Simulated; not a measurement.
**Pressure against volume: ThS**

```
Th S
1.0
     0.00000    2.84100    2.84100
     2.84100    0.00000    2.84100
     2.84100    2.84100    0.00000
Th S
1 1
Direct
  0.00000 0.00000 0.00000
  0.50000 0.50000 0.50000
```

The cell is COD entry 9008744, as deposited and not checked against the literature; nothing was relaxed.

No spin–orbit coupling, which matters for the heavy atoms here.

All numbers are computed: DFT, PBE, all-electron LAPW, scalar-relativistic; DFT, PBE, PAW with the program's default frozen-core files, scalar-relativistic.

For LAPW: a Γ-centred 7×7×7 k mesh, Fermi–Dirac smearing of 0.03 eV, basis error target 1 meV/atom, no spin polarisation. PAW takes a cutoff of 420 eV at this cell. The runs share mesh, smearing and spin set-up. Plane-wave (PAW) pressures include the program's estimate of the Pulay term.

The cell above is scaled evenly, with fractional coordinates and shape held.

Problem. Estimate the equilibrium volume and bulk modulus that all-electron LAPW gives for this fixed shape.

Solution. V0 = 23.32 Å³/atom, B0 = 119 GPa, B0′ = 4.5, from a third-order Birch–Murnaghan fit to these pressures:
```
V/V(cell)  V (Å³/atom)  P, LAPW (GPa)  P, PAW (GPa)
   0.9600       22.013           7.85          7.79
   0.9800       22.472           4.83          4.77
   1.0000       22.931           2.11          2.05
   1.0200       23.389          -0.33         -0.38
   1.0400       23.848          -2.51         -2.57
```

PAW's V0 lies -0.05 % from the all-electron value and its B0 0.2 %. Symmetry fixes shape and coordinates here, so this is the relaxed modulus.

Time and hardware: 10 timed runs behind this (inputs of 2 atoms) needed 2 to 8.9 s of wall time each (median 2.2 s), on one thread of AMD EPYC 9R45 (Zen 5), where recorded. Some hosts were shared, so the times are rough. The program was a development build.
